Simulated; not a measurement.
## Relativistic treatment of LaHg

```
La Hg
1.0
     3.83700    0.00000    0.00000
     0.00000    3.83700    0.00000
     0.00000    0.00000    3.83700
La Hg
1 1
Direct
  0.50000 0.50000 0.50000
  0.00000 0.00000 0.00000
```

Atoms are numbered in the order listed.

The cell is COD entry 1523850, as deposited and not checked against the literature; nothing was relaxed.

One fixed cell is solved with PBE by PAW with the default files under different relativistic treatments. Pressure is positive in compression.

Settings: a Γ-centred 11×11×11 k mesh, Fermi–Dirac smearing of 0.08 eV, cutoff 420 eV, no spin polarisation.

| setting | P (GPa) | lowest level at Γ above −25 eV, from the valence-band top or, without a gap, the Fermi level (eV) |
| --- | --- | --- |
| scalar-relativistic | ? | -16.50 |
| with spin–orbit coupling | 2.96 | ? |

Problem. What belongs in the row "with spin–orbit coupling", column "lowest level at Γ above −25 eV, from the valence-band top or, without a gap, the Fermi level (eV)"?

Solution. -18.25.

Problem. What belongs in the row "scalar-relativistic", column "P (GPa)"?

Solution. 3.52.

Timing: of two timed runs behind this (inputs of 2 atoms), the shorter took 11 s of wall time and the longer 25 s, on one thread of Intel Xeon 6975P-C (Granite Rapids). The hosts were shared, so the times are rough. The program was a development build.
